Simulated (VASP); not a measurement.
# RbBr: molecular dynamics of the melt, by tags of the pair correlation

RbBr, Fm-3m (no. 225), 32 atoms in the cell. PBE, molecular dynamics; PAW potentials Rb_pv, Br (PBE set).

| Tags of the pair correlation | Mean pressure (GPa) | Mean temperature (K) | Spread of the conserved energy (meV/atom) | Rise of the mean potential energy above the start (meV/atom) | Electronic steps per ionic step after the first | Time (s) |
|---|---|---|---|---|---|---|
| defaults | 0.56 | 1296 | 0.44 | -68.4 | 4.0 | 2327 |
| NBLOCK 5, KBLOCK 20 | 0.56 | 1296 | 0.46 | -68.4 | 4.0 | 3175 |

Limits: 1200 fs of 32 atoms are too short for converged averages.

## Input of the first row

INCAR.step1:
```
ALGO = Normal
EDIFF = 1E-5
ENCUT = 280
GGA = PE
IBRION = 0
ISIF = 2
ISMEAR = 0
ISYM = 0
LASPH = T
LCHARG = F
LREAL = Auto
LWAVE = F
MDALGO = 0
NBLOCK = 5
NCORE = 4
NELM = 60
NELMIN = 4
NSW = 150
POTIM = 3.0
PREC = Normal
RANDOM_SEED = 928228 0 0
SIGMA = 0.05
SMASS = -1
TEBEG = 2130
TEEND = 2130
```

INCAR.step2, as INCAR.step1 but for:
```
- NSW = 150
- TEEND = 2130
+ NSW = 100
+ TEEND = 1300
```

INCAR.step3, as INCAR.step2 but for:
```
- MDALGO = 0
- NBLOCK = 5
- NSW = 100
- SMASS = -1
- TEBEG = 2130
+ MDALGO = 2
+ NSW = 400
+ SMASS = 0
+ TEBEG = 1300
```

KPOINTS:
```
k-points
0
Gamma
  1 1 1
```

POSCAR.step1:
```
RbBr
1.0
    0.0000000000      7.5751055675      7.5751055675
    7.5751055675      0.0000000000      7.5751055675
   15.1502111350     15.1502111350      0.0000000000
Rb Br
16 16
Direct
    0.0000000000      0.0000000000      0.0000000000
    0.0000000000      0.0000000000      0.2500000000
    0.0000000000      0.0000000000      0.5000000000
    0.0000000000      0.0000000000      0.7500000000
    0.0000000000      0.5000000000      0.0000000000
    0.0000000000      0.5000000000      0.2500000000
    0.0000000000      0.5000000000      0.5000000000
    0.0000000000      0.5000000000      0.7500000000
    0.5000000000      0.0000000000      0.0000000000
    0.5000000000      0.0000000000      0.2500000000
    0.5000000000      0.0000000000      0.5000000000
    0.5000000000      0.0000000000      0.7500000000
    0.5000000000      0.5000000000      0.0000000000
    0.5000000000      0.5000000000      0.2500000000
    0.5000000000      0.5000000000      0.5000000000
    0.5000000000      0.5000000000      0.7500000000
    0.2500000000      0.2500000000      0.1250000000
    0.2500000000      0.2500000000      0.3750000000
    0.2500000000      0.2500000000      0.6250000000
    0.2500000000      0.2500000000      0.8750000000
    0.2500000000      0.7500000000      0.1250000000
    0.2500000000      0.7500000000      0.3750000000
    0.2500000000      0.7500000000      0.6250000000
    0.2500000000      0.7500000000      0.8750000000
    0.7500000000      0.2500000000      0.1250000000
    0.7500000000      0.2500000000      0.3750000000
    0.7500000000      0.2500000000      0.6250000000
    0.7500000000      0.2500000000      0.8750000000
    0.7500000000      0.7500000000      0.1250000000
    0.7500000000      0.7500000000      0.3750000000
    0.7500000000      0.7500000000      0.6250000000
    0.7500000000      0.7500000000      0.8750000000
```

Commands (each step's output is kept before the next begins):
```
cat potpaw_PBE.64/Rb_pv/POTCAR potpaw_PBE.64/Br/POTCAR > POTCAR
cp INCAR.step1 INCAR
cp POSCAR.step1 POSCAR
mpirun -np 8 vasp_gam > vasp.out
cp CONTCAR POSCAR
cp INCAR.step2 INCAR
mpirun -np 8 vasp_gam > vasp.out
cp CONTCAR POSCAR
cp INCAR.step3 INCAR
mpirun -np 8 vasp_gam > vasp.out
```

Changes of the last row against the first:
```
(step 3)
+ NBLOCK = 5
+ KBLOCK = 20
```

VASP 6.6.1 took 2327 s on 8 cores (Intel Xeon 6975P-C (Granite Rapids)), a shared host.
